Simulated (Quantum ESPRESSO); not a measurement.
CSO in Quantum ESPRESSO: the effect of pseudo set

The system is CSO.

```
S O C
1.0
     2.60072   -3.62786    0.00000
     2.60072    3.62786    0.00000
    -0.93099    0.00000    4.14162
S O C
1 1 1
Direct
  0.31168 0.31168 0.99850
  0.78374 0.78374 0.43643
  0.58039 0.58039 0.24835
```

The cell comes from a database or a generator and needn't be the stable form of this composition.

Alike in all runs:

```yaml
Program: Quantum ESPRESSO 7.5
Task: phonons
Functional: PBEsol
k_mesh: 2 × 2 × 2, shifted
Occupations: fermi-dirac, width 0.05 eV
Spin: no spin polarisation
```

Each run relaxes the cell or the atoms first.

```csv
pseudo set,cutoff,highest phonon frequency (cm⁻¹)
GBRV 1.5 PBEsol,612 eV,?
PseudoDojo 0.4.1 SR PBEsol standard,1143 eV,2034
PseudoDojo 0.4 SR PBEsol stringent,1252 eV,2033
```

Question: What does the run with pseudo set GBRV 1.5 PBEsol give?

Answer: Highest phonon frequency 2072 cm⁻¹.

Caveats: all runs use coarse meshes.

Time and hardware: 3 timed runs behind this (PBEsol phonon) took 2.9 to 4.4 min of wall time each, on one thread of Arm Neoverse V2. The hosts were shared with other jobs.
